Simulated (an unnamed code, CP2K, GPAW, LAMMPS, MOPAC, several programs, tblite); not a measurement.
**ZnCdS2 (P-4m2) from semi-empirical methods to plane-wave DFT**

ZnCdS2 (P-4m2) from a database structure, relaxed with r2SCAN in the unnamed code, was computed with several methods. It is tetragonal, P-4m2 (No. 115); conventional cell a = 3.957 Å, c = 5.701 Å, 22.32 Å³ an atom. Zn is surrounded by 4 S at 2.35 Å; Cd is surrounded by 4 S at 2.53 Å; S is surrounded by 2 Zn at 2.35 Å and 2 Cd at 2.53 Å. No spin polarisation and no zero-point or thermal motion.

```yaml
crystal:
  lattice:
    - [3.95709, 0.00000, 0.00000]
    - [0.00000, 3.95709, 0.00000]
    - [0.00000, 0.00000, 5.70089]
  atoms:
    - { symbol: Zn, position: [0.00000, 0.00000, 0.50000] }
    - { symbol: Cd, position: [0.50000, 0.50000, 0.00000] }
    - { symbol: S, position: [0.50000, 0.00000, 0.27596] }
    - { symbol: S, position: [0.00000, 0.50000, 0.72404] }
```

Gaps and times are for a single point on this cell; volume and bulk modulus come from each method's own relaxation or energy curve at fixed shape, which is too stiff where a cell has free coordinates or axes. Times are rough, from shared hosts (Arm Neoverse V1), and each method has its own mesh and cell size. A dagger marks a closed or tiny gap in a crystal that DFT finds insulating: a failure of the method or a wrong SCF state. A double dagger marks a value from a curve with shape and coordinates held. A star marks a curve whose lowest point is an end point. PM6 (MOPAC), PM7 (MOPAC), GFN1-xTB (tblite), GFN2-xTB (tblite) treat a cluster of cells at its zone centre, which samples few k points: where these miss a band edge, the gap comes out too large for that reason alone. Gaps from k meshes are read at a limited set of points (mesh, symmetry points, PBE's band edges), so each method's own least gap may be somewhat smaller. Force fields have no electrons; where one was fitted to this phase, its volume and modulus reflect the fit. xTB and the PM methods were fitted mostly to molecules, and can miss a solid's gap by electronvolts. Minimal bases can be far off for gaps. GLLB-SC's gap includes the derivative discontinuity. d marks a direct gap, i an indirect one (no mark: not told apart), a dash a value that wasn't computed or didn't pass its checks.

| method | kind | gap (eV) | own volume (Å³/atom) | bulk modulus (GPa) | atoms computed | processor time |
| --- | --- | --- | --- | --- | --- | --- |
| CdTeZnSeHgS0.sw (LAMMPS) | force field | – | 22.16 | 75‡ | 4 | – |
| light PBE (260 eV and a coarse mesh) | light plane-wave | 1.40 d | – | – | 4 | 1.5 s |
| GFN1-xTB (tblite) | tight binding | 0.00† | 24.74*‡ | 45*‡ | 72 | – |
| GFN2-xTB (tblite) | tight binding | 0.63 | 23.63‡ | 39‡ | 72 | – |
| PBE/SZV (CP2K) | small basis | 1.29 d | 22.34‡ | 85‡ | 4 | – |
| PM7 (MOPAC) | semi-empirical | 5.78 | 22.48‡ | 112‡ | 72 | – |
| PBE | semilocal | 1.44 d | 22.93 | 61‡ | 4 | 9 s |
| PBE/single zeta (GPAW) | small basis | 1.40 d | – | – | 4 | – |
| r2SCAN | semilocal | 1.93 d | 22.32 | 69‡ | 4 | 22 s |
| PBE/DZVP (CP2K) | small basis | 1.42 d | 23.20‡ | 60‡ | 4 | – |
| GLLB-SC (GPAW) | model potential | 2.73 | – | – | 4 | – |
| PM6 (MOPAC) | semi-empirical | 2.64 | – | – | 72 | – |

Against r2SCAN (1.93 eV) and with closed or daggered gaps left aside, the nearest gap at the points sampled is that of PBE (-0.49 eV) and the farthest that of PM7 (MOPAC) (+3.85 eV). r2SCAN is only a yardstick of convenience: semilocal gaps usually lie below measured ones, which GLLB-SC and hybrids aim to mend.

Volumes against r2SCAN's: CdTeZnSeHgS0.sw (LAMMPS) -0.7 %, PBE +2.8 %.

The runs are scalar-relativistic, without spin-orbit coupling.
